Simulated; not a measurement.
Wanted: the native input for a run.

- Task: single point
- Functional: PBE
- Potentials or basis: built-in PAW
- Cutoff: 420 eV (not typed: the program's choice for these potentials)
- k mesh: 8 × 8 × 8
- Occupations: gaussian, width 0.019 eV
- Spin: no spin polarisation

Crystal: HgS.

```
CELL_PARAMETERS angstrom
0.00000 2.79076 2.79076
2.79076 0.00000 2.79076
2.79076 2.79076 0.00000
ATOMIC_POSITIONS crystal
Hg 0.00000 0.00000 0.00000
S 0.50000 0.50000 0.50000
```

Measurements of this composition are mostly on another form, of space group No. 152.

These files were run (other wordings do the same):

input.yaml

```yaml
crystal:
  lattice:
    - [0.0, 2.790765, 2.790765]
    - [2.790765, 0.0, 2.790765]
    - [2.790765, 2.790765, 0.0]
  atoms:
    - { symbol: Hg, position: [0.0, 0.0, 0.0] }
    - { symbol: S, position: [0.5, 0.5, 0.5] }
hamiltonian:
  xc: pbe
  pseudopotentials: { kind: paw }
kpoints:
  mp_grid: { grid: [8, 8, 8] }
scf:
  occupations: { method: gaussian, width: 0.019 }
output:
  forces: true
  stress: true
  eigenvalues: true
```

Potentials or basis: built-in PAW.

The run is started by

```sh
$ dft run input.yaml --threads 2 --pin off --max-ram 5632MiB --backend cpu --events-out ev --progress --plain --runs-dir out
```

It gave:

| Quantity | Value |
| --- | --- |
| Pressure | -0.7 GPa |
| Band gap on the k mesh | none (metal or under the smearing width) |

Run time: 0.66 s on 2 threads of Arm Neoverse V2, on a shared host, peak memory 0.29 GiB.
